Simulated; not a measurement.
# CdTe (F-43m): further runs, part 2 of 2

The steps go on from the part before.

### 5 Single point, PBE

Contents of input.yaml:

```yaml
crystal:
  lattice:
    - [0.0, 3.205, 3.205]
    - [3.205, 0.0, 3.205]
    - [3.205, 3.205, 0.0]
  atoms:
    - { symbol: Te, position: [0.75, 0.75, 0.75] }
    - { symbol: Cd, position: [0.0, 0.0, 0.0] }
hamiltonian:
  xc: pbe
  pseudopotentials: { kind: paw }
kpoints:
  mp_grid: { grid: [7, 7, 7] }
scf:
  occupations: { method: gaussian, width: 0.012 }
output:
  forces: true
  stress: true
  eigenvalues: true
```

Potentials or basis: built-in PAW.

Run with:

```bash
dft run input.yaml --threads 2 --pin off --max-ram 5632MiB --backend cpu --events-out ev --progress --plain --runs-dir out
```

Log:

```text
Warning: RAYON_NUM_THREADS=2 ignored (pool sized by the plan → 2); use --threads N
Engine: dft, x86_64-unknown-linux-gnu
Pseudopotentials: kind: paw
Pseudopotential: Te, paw, valence charge 16, recommended cutoff 420 eV (normal), Te.paw
Pseudopotential: Cd, paw, valence charge 20, recommended cutoff 420 eV (normal), Cd.paw
Functional definition: PBE
  parameter kappa = 0.804
  parameter beta = 0.06672455060314922
  exchange = pbe_x(kappa = kappa, mu = beta*pi^2/3)
  correlation = pbe_c(beta = beta)
Crystal: 2 atoms, lattice volume = 65.844 Å³
Basis set: ecut = 420 eV, 1243 PW (Γ), exchange–correlation on 64×64×64 points (8 copies of the dense FFT grid, shifted against one another)
Bands: 22, of which v1, the nominal top of the filled ones, is band 18 counted from 1 (17 counted from 0)
Symmetry: 24 space group operations
Space group: F-43m (ITA 216), of the structure as read, at distance tolerance 4.0e-5 Å
k-points: 20 of 343 (time reversal used)
Non-local potential: Te, projectors of the file, l = 0: 2, l = 1: 2, l = 2: 2, l = 3: 2
Non-local potential: Cd, projectors of the file, l = 0: 3, l = 1: 2, l = 2: 2, l = 3: 1
PAW form: soft (Blöchl's): semilocal exchange-correlation on the pseudo side does not see the compensation charge
PAW one-centre angular grid: Te, 590 points (default); XC on 64 Gauss nodes
PAW one-centre angular grid: Cd, 590 points (default); XC on 64 Gauss nodes
Initial density: superposition of atomic densities (neutral atoms: chi_scale 0, normalization atom), corrected by the library's trained network
Initial wavefunctions: pseudopotential atomic-orbital guess
Functional: x = pbe(κ = 0.804, μ = 0.2195149727645171), c = pbe(β = 0.06672455060314922)
[... 11 lines left out ...]
Harris-Foulkes:  -15235.257232 eV  (|F-HF|=2.10e-9)
Internal energy: -15235.257232 eV  (E = F + TS)
E sigma→0 (E₀):  -15235.257232 eV
Fermi energy:    8.375793 eV
--- Per-component energies (eV) ---
  E_band       = -775.989300
  E_kinetic    = 686.481085
  E_local      = -5346.869095  (includes V_loc(G=0)·N_el)
  E_nonlocal   = -276.798411
  E_hartree    = 2704.016461
  E_xc         = -301.589987
  E_vxc        = -326.551998  (∫ρ·V_xc dr)
  E_paw        = -8745.751780  (= ΣΔE_a)
  E_vpaw       = -920.285174  (= ΣTr[D̂ρ^β])
  E_aug_tail   = -0.000205  (compensation charges beyond the density's cutoff)
  E_ewald      = -3954.745301
  E_smearing   = -0.000000  (= −TS)
  E_closure    = -0.000000  (closes the sum)
  Σ components = -15235.257232   (vs F -15235.257232, Δ=0.00e0)
--- Forces (eV/Å), atoms counted from 1 ---
  atom   1  Te     0.00000000    -0.00000000    -0.00000000
  atom   2  Cd    -0.00000000    -0.00000000     0.00000000
  max |Σ_I F_I| component: 1.18e-16 eV/Å
--- Stress (GPa, compression-positive) ---
        4.243171       0.000000      -0.000000
       -0.000000       4.243171       0.000000
       -0.000000       0.000000       4.243171
  P = ⅓ Tr σ = 4.2432 GPa (42.432 kbar)
--- Band table (eV; the first three rows and the last of 20) ---
  k-point 0: bands = ["-94.2604", "-55.3235", "-55.3235", "-55.3235", "-28.1557", "-28.1557", "-28.1557", "-28.1464", "-28.1464", "-3.4288", "-0.4575", "-0.4575", "-0.4575", "-0.1710", "-0.1710", "7.9393", "7.9393", "7.9393", "8.8121", "12.5347", "12.5347", "12.5347"]
  k-point 1: bands = ["-94.2604", "-55.3235", "-55.3235", "-55.3235", "-28.1557", "-28.1556", "-28.1556", "-28.1463", "-28.1463", "-3.3478", "-0.4419", "-0.4419", "-0.3952", "-0.1723", "-0.1723", "6.4680", "7.7526", "7.7526", "9.7778", "12.5833", "12.8122", "12.8122"]
  k-point 2: bands = ["-94.2604", "-55.3236", "-55.3235", "-55.3235", "-28.1558", "-28.1555", "-28.1555", "-28.1463", "-28.1463", "-3.1651", "-0.4104", "-0.4104", "-0.1785", "-0.1704", "-0.1704", "4.7229", "7.3950", "7.3950", "9.9649", "13.1542", "13.1542", "13.7571"]
  k-point 19: bands = ["-94.2604", "-55.3236", "-55.3235", "-55.3235", "-28.1558", "-28.1555", "-28.1550", "-28.1463", "-28.1460", "-2.8814", "-0.3316", "-0.3155", "-0.2057", "-0.1683", "0.4248", "3.6112", "5.2845", "6.0113", "11.6631", "12.7962", "13.9008", "14.6953"]
```

It took 1.4 s on 2 threads of Intel Xeon at 2.70GHz, shared host; peak memory 0.37 GiB.

What came out:

- Free energy: -15235.2572 eV
- Pressure: 4.2 GPa
- Band gap on the k mesh: 0.87 eV, direct

Caveat: odd divisions of the mesh miss points on the zone boundary, where band edges often lie, so the gap on the mesh can be too wide; spin-orbit coupling is left out, which moves the levels of the heavy elements.

### 6 Summary

| task | level | cell | smearing | gap on the mesh (eV) | pressure (GPa) | relaxed volume (Å³/atom) |
| --- | --- | --- | --- | --- | --- | --- |
| single point | PBE | as given | gaussian 0.024 eV | 0.87 | 4.2 | - |
| relaxation of cell and atoms | revPBE | relaxed | fermi-dirac 0.05 eV | 0.60 | 0.0 | 37.46 |
| relaxation of cell and atoms | BLYP | relaxed | fermi-dirac 0.05 eV | 0.28 | 0.0 | 38.67 |
| single point | PBE | as given | gaussian 0.012 eV | 0.87 | 4.2 | - |

Alike in all rows: potentials or basis built-in PAW; no spin polarisation; k mesh 7 × 7 × 7; cutoff (eV) 420.

Caveats: odd divisions of the mesh miss points on the zone boundary, where band edges often lie, so the gap on the mesh can be too wide; spin-orbit coupling is left out, which moves the levels of the heavy elements; the plane-wave basis is chosen anew once the cell has moved, so the energies of steps on either side of that aren't comparable (some runs); the PAW data sets come from PBE, with cores solved anew for the run's functional, which leaves a small shift of forces and pressure (some runs); the volume moved by +14 % from the deposited cell, more than functionals usually miss (some runs); the volume moved by over 15 % (some runs); the volume moved by +17 % from the deposited cell, more than functionals usually miss (some runs).

Absolute energies hang on the potentials; compare differences alone.

### 7 How close it comes

Step 2. Against the measured gap of CdTe, 1.607 eV (0 K; a printed reference work, data compilation), the calculated 0.87 eV is off by -0.73 eV. Spin-orbit coupling on Cd, Te is left out. The value is that of PBE, without temperature or zero-point motion. Semilocal functionals fall short of measured gaps as a rule.

Step 5. A measured gap of CdTe is 1.607 eV (0 K; a printed reference work, data compilation); the calculated 0.87 eV misses it by -0.73 eV. Spin-orbit coupling on Cd, Te is left out. The value is that of PBE, without temperature or zero-point motion. Semilocal functionals fall short of measured gaps as a rule.
